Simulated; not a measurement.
The computed numbers are results of PBE, scalar-relativistic (collinear spin) in a plane-wave PAW code at 420 eV, 10×10×5 k-mesh, Gaussian smearing of 0.05 eV; PAW files: the program's generated set soft_2.

The calculation on FeX3, where X is one element, gave:

```
Space group                                           : P4/mmm (No. 123)
Conventional cell                                     : a = 3.912 Å, b = 3.912 Å, c = 3.892 Å, α = 90.00°, β = 90.00°, γ = 90.00°
Volume                                                : 14.89 Å³/atom
Band gap                                              : zero (metallic)
Density of states at the Fermi level                  : 0.86 states/(eV·atom)
Magnetic state                                        : antiferromagnetic
Site spin moments                                     : Fe 3.31, -3.31 μB
Spin moment of the cell                               : 0.00 μB
Bader charges                                         : Fe 0.90; X -0.30 e
Formation energy from the elements (0 K, uncorrected) : -0.22 eV/atom
Bulk modulus (Birch–Murnaghan)                        : 227 GPa
Pressure derivative B0′                               : 5.2
```

Sites: Fe on 1a, X on 1c, X on 2e.

Which element is X?
A. Au
B. Os
C. Ir
D. Pt

D. X is Pt, so the compound is FePt3.

The chain of runs began from a cell as deposited in COD, expanded in volume.

Spin–orbit coupling, which matters for such heavy elements, is left out. The run wasn't fully tested for a lower electronic state. Site moments are of spin, integrated over atomic spheres.

Time and hardware: 8 of the runs behind this (inputs of 8 atoms) needed 71 s to 5 min of wall time each (median 78 s), on 4 threads of Arm Neoverse V2. Launch command: `dft run input.yaml --threads 4 --pin off --max-ram 7168MiB --backend cpu --events-out ev --progress --plain --runs-dir out`. The hosts were shared, so the times are rough. The program was a development build.
